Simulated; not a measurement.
The system is NaMoO2.

```xyz
4
Lattice="1.6168 0.9334 5.2193 -1.6168 0.9334 5.2193 0.0000 -1.8669 5.2193" Properties=species:S:1:pos:R:3 pbc="T T T"
Mo    0.0000    0.0000    0.0000
Na    0.0000    0.0000    7.8290
O     0.0000    0.0000   11.5070
O     0.0000    0.0000    4.1510
```

The cell comes from a database or a generator and needn't be the stable form of this composition.

- Program: an electronic-structure code
- Task: single point
- Functional: PBE
- Potentials or basis: built-in PAW
- Cutoff: 420 eV (not typed: the program's choice for these potentials)
- k mesh: 10 × 10 × 10
- Occupations: fermi-dirac, width 0.05 eV
- Spin: no spin polarisation

On this cell: pressure -6.4 GPa; largest force 0.769 eV/Å; band gap on the k mesh none (metal or under the smearing width).

The same run follows on a disturbed copy (atoms moved at random, drawn with an rms of 0.05 Å):

```
CELL_PARAMETERS angstrom
1.61678 0.93345 5.21932
-1.61678 0.93345 5.21932
0.00000 -1.86689 5.21932
ATOMIC_POSITIONS crystal
Mo 0.00847 0.99302 0.99014
Na 0.47738 0.48763 0.52582
O 0.75271 0.71928 0.73272
O 0.25059 0.27249 0.27122
```

Problem. What does the disturbed cell give?

Solution. The energy (extrapolated to zero smearing) moves by +10.7 meV/atom; pressure -6.1 GPa; largest force 1.169 eV/Å; band gap on the k mesh none (metal or under the smearing width).

Forces in eV/Å, atoms in the order of the input:
```
Mo  -0.235 -0.353  0.613
Na   0.097  0.174  0.083
O   -0.296 -0.028  0.370
O    0.433  0.206 -1.066
```

Stress tensor (GPa, compression positive):
```
-13.92  -1.46  -1.66
 -1.46 -12.87  -0.43
 -1.66  -0.43   8.56
```

Caveats: an odd number of electrons without spin polarisation forces a metal; a magnetic or distorted state may lie lower.

Run times: of two timed runs behind this (PBE single point; inputs of 4 atoms), the shorter took 3.9 s of wall time and the longer 29 s, on 2 threads of Intel Xeon at 2.7 GHz. Launch command: `dft run input.yaml --threads 2 --pin off --max-ram 5120MiB --backend cpu --events-out ev --progress --plain --runs-dir out`. The hosts were shared with other jobs. The program was a development build.
